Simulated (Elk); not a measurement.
**NiCl2 (R-3m): Fourier components of the computed spin density**

```
CELL_PARAMETERS angstrom
1.77150 1.02278 5.77833
-1.77150 1.02278 5.77833
0.00000 -2.04555 5.77833
ATOMIC_POSITIONS crystal
Ni 0.00000 0.00000 0.00000
Cl 0.25000 0.25000 0.25000
Cl 0.75000 0.75000 0.75000
```

Geometry: a structure as deposited in COD (the entry's cell lengths or inner coordinates differ somewhat from later room-temperature determinations); nothing is relaxed.

Functional, mesh and filling: PBE, 10×10×10 k mesh, Fermi–Dirac smearing of 0.08 eV. Elk is version 11.2.3 with local patches, all-electron APW+lo. Site moments are integrated in spheres about the atoms. Seed fields start moments on Ni1↑, Cl2↑, Cl3↑.

Site moments (μB): Ni1 1.51, Cl2 0.20, Cl3 0.20. Cell moment 2.00 μB.

F_M is the Fourier component of the spin density over the cell (no orbital part, no thermal factor), F_c that of the electron density; indices refer to the reciprocal vectors of the cell shown.

```
   h k l  equivalent reflections  sin θ/λ (1/Å)  size of F_M (μB/cell)  size of F_c (e/cell)
   0 0 0                       1          0.000                  2.000                 62.00
   1 1 1                       2          0.087                  1.380                 26.34
   0 0 1                       6          0.165                  1.251                 23.43
   1 0 1                       6          0.173                  0.981                  2.70
   2 2 2                       2          0.173                  0.967                  2.66
   2 1 1                       6          0.200                  1.388                 46.29
   2 2 1                       6          0.218                  1.110                 21.44
   2 3 2                       6          0.259                  1.013                 20.05
   3 3 3                       2          0.260                      ?                 19.92
  0 1 -1                       6          0.282                  0.978                 39.08
-3 -3 -2                       6          0.282                  0.976                 39.06
 -2 0 -1                      12          0.295                  0.882                 18.78
  1 -1 1                       6          0.327                  0.766                 17.73
  0 -2 0                       6          0.331                  0.734                  0.43
-3 -2 -1                      12          0.331                  0.730                  0.43
   3 3 4                       6          0.331                  0.721                  0.42
   2 2 0                       6          0.346                  0.695                 34.85
   4 4 4                       2          0.346                  0.688                 34.83
-1 -1 -3                       6          0.356                  0.681                 16.96
   4 3 4                       6          0.357                  0.655                 16.86
   1 3 3                       6          0.383                  0.567                 16.05
-4 -3 -2                      12          0.383                  0.596                 16.10
   4 2 2                       6          0.399                  0.634                     ?
   4 4 5                       6          0.409                  0.514                 15.35
  -1 2 0                      12          0.432                  0.449                 14.72
-5 -5 -5                       2          0.433                  0.393                 14.72
 -2 1 -1                      12          0.435                  0.443                  1.01
-4 -4 -2                       6          0.435                  0.438                  1.01
   5 4 5                       6          0.435                  0.429                  1.00
 -3 0 -1                      12          0.446                  0.458                 29.73
   5 4 3                      12          0.447                      ?                 29.71
 0 -3 -2                      12          0.455                  0.384                 14.13
   3 5 3                       6          0.455                  0.551                 13.91
   4 2 1                      12          0.476                  0.472                 13.42
 2 -1 -1                       6          0.489                  0.320                 28.01
   4 1 3                      12          0.489                  0.320                 28.00
```

Question: Fill in "size of F_c (e/cell)" for the row "4 2 2".

Answer: 31.89.

Question: Fill in "size of F_M (μB/cell)" for the row "5 4 3".

Answer: 0.454.

Question: Fill in "size of F_M (μB/cell)" for the row "3 3 3".

Answer: 0.972.

Elk makes no search for lower states. The magnetic state is the one that this cell and start allow. It needn't be the compound's measured order, which may need a larger cell or be absent.

The Elk run behind this (3 atoms in its input) took 3.1 min on 2 threads of Intel Xeon Platinum 8488C (Sapphire Rapids). Command: `OMP_NUM_THREADS=2 elk`. The host was shared with other jobs, which can slow a run.
